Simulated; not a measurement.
# YNiC2 (Amm2): equation of state

The task here is to estimate one member of a computed series from the others.

Program: an electronic-structure code. Level of theory: DFT r²SCAN, scalar-relativistic, plane waves, PAW. These are calculated values, not measurements.

## The system as given

Symmetry: Amm2, No. 38, orthorhombic system. Conventional cell: a = 3.610 Å, b = 4.484 Å, c = 5.980 Å, α = 90.00°, β = 90.00°, γ = 90.00°. Y (site symmetry mm2) has 8 C at 2.63 to 2.67 Å and 6 Ni at 2.95 Å as nearest neighbours. Ni (site symmetry mm2) has 4 C at 1.93 to 1.98 Å as nearest neighbours. C (site symmetry m) has 1 C at 1.37 Å and 2 Ni at 1.93 to 1.98 Å as nearest neighbours.

Coordinates:

```cif
data_structure
_symmetry_space_group_name_H-M 'Amm2'
_symmetry_Int_Tables_number 38
_cell_length_a 3.6101
_cell_length_b 4.4842
_cell_length_c 5.9804
_cell_angle_alpha 90.000
_cell_angle_beta 90.000
_cell_angle_gamma 90.000
_cell_volume 96.81
loop_
_atom_site_label
_atom_site_type_symbol
_atom_site_symmetry_multiplicity
_atom_site_Wyckoff_symbol
_atom_site_fract_x
_atom_site_fract_y
_atom_site_fract_z
_atom_site_occupancy
Y1 Y 2 a 0.00000 0.50000 0.50343 1
Ni1 Ni 2 b 0.50000 0.50000 0.11311 1
C1 C 4 e 0.50000 0.65235 0.80323 1
```

An earlier run at r²SCAN left this cell at 12.102 Å³/atom and 0.04 GPa (12×12×12 mesh).

Volume factors to run: 0.980, 1.020, 0.960, 1.040.

The first run:

input.yaml

```yaml
crystal:
  lattice:
    - [3.5858518947, 0.0, 0.0]
    - [0.0, 2.2270637866, 2.970127197]
    - [0.0, -2.2270637866, 2.970127197]
  atoms:
    - { symbol: "Y", position: [0.0, 0.0034309373, 0.0034309373] }
    - { symbol: Ni, position: [0.5, 0.6131058637, 0.6131058637] }
    - { symbol: C, position: [0.5, 0.4555816346, 0.1508815643] }
    - { symbol: C, position: [0.5, 0.1508815643, 0.4555816346] }
basis:
  ecutwfc: 500
  ecutrho_ratio: 4
kpoints:
  mp_grid: { grid: [12, 12, 12] }
hamiltonian:
  xc: r2scan
scf:
  occupations: { method: gaussian, width: 0.05 }
output:
  forces: true
  stress: true
  eigenvalues: true
relax:
  f_tol: 0.01
  max_steps: 40
  cell: { stress_tol: 0.1, fix: [volume] }
```

On the command line:

```bash
$ dft run input.yaml --threads 4 --pin off --max-ram 10240MiB --backend cpu --events-out ev --progress --plain --runs-dir out
```

Among the steps run: Scaling the volume by 0.980; Volume × 1.020; At 0.960 of the relaxed volume; Volume × 1.040.

One table of the session follows, with a row left open; its other results are not shown here.

It belongs to the step «The fit». 

| volume (Å³/atom) | energy (meV/atom) | pressure (GPa) |
| --- | --- | --- |
| 11.618 | 10.23 | 7.01 |
| 11.860 | ? | ? |
| 12.102 | 0.00 | 0.04 |
| 12.344 | 2.23 | -2.92 |
| 12.586 | 8.71 | -5.59 |

Estimate the missing values for volume (Å³/atom) = 11.860.

Worked estimate for «energy (meV/atom)». A straight line through the neighbours (11.618, 10.23) and (12.102, 0.00) gives 10.23 + (0.00 − 10.23) × (11.860 − 11.618) / (12.102 − 11.618) = 5.12; a parabola fitted to 3 rows on both sides gives 2.67.

**Answer.** energy (meV/atom): 2.48; pressure (GPa): 3.33. In «energy (meV/atom)» the line misses by +2.64 and the parabola by +0.19.

Wall time of the runs with 4 atoms in the input, where recorded: r2SCAN single point, 3 min; r2SCAN fixed-volume relaxation (4 runs), 3.7 to 4.2 min each. They ran on 4 threads of Intel Xeon at 2.5 GHz (Skylake/Cascade Lake). Each time covers all that its run computed. The hosts were shared with other jobs. The program was a development build.
